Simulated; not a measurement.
## Bands of InBi

```
In Bi
1.0
     4.97200    0.00000    0.00000
     0.00000    4.97200    0.00000
     0.00000    0.00000    4.83000
In Bi
2 2
Direct
  0.00000 0.00000 0.00000
  0.50000 0.50000 0.00000
  0.00000 0.50000 0.38550
  0.50000 0.00000 0.61450
```

Atom numbers follow the list: In1, In2, Bi3, Bi4.

The cell is COD entry 1527698, as deposited and not checked against the literature; nothing was relaxed. It differs from other determinations.

Spin–orbit coupling is left out, though it moves levels of the heavy atoms by tenths of an eV or more.

Computed with an electronic-structure code, DFT, PBE, all-electron LAPW, scalar-relativistic.

Numerical set-up: a Γ-centred 8×8×9 k mesh, Fermi–Dirac smearing of 0.05 eV, basis error target 1 meV/atom, no spin polarisation.

Points in fractions of the reciprocal vectors of this cell: Γ (0, 0, 0), X (0, 0.5, 0), M (0.5, 0.5, 0), Z (0, 0, 0.5), R (0, 0.5, 0.5), A (0.5, 0.5, 0.5). The path joins them by straight lines in the order Γ–X–M–Γ–Z–R–A–Z–X; legs that retrace an earlier one aren't tabulated. Energies are in eV from the Fermi level.

Q: List the levels at X between -8 and 6 eV.

A: -4.61 (×2), -1.72 (×2), -1.65 (×2), 1.46 (×2), 2.91 (×2), 4.76 (×2), 4.82 (×2).

Q: List the levels at M between -8 and 6 eV.

A: -6.21 (×2), -1.03 (×2), 0.17 (×2), 0.86 (×2), 0.93 (×2), 5.26 (×2).

Q: List the levels at R between -8 and 6 eV.

A: -5.91 (×2), -1.09 (×2), -0.84 (×2), -0.03 (×2), 2.00 (×2), 5.61 (×2).

Q: What is the band gap?

A: none: bands cross the Fermi level, a metal.

Timing: the run behind this (4 atoms in its input) took 4 min (wall time) on one thread of Arm Neoverse V1. Command: `dft run input.yaml --threads 1 --pin off --max-ram 3072MiB --backend cpu --events-out ev --progress --plain --runs-dir out`. The host was shared, and the program was a development build.
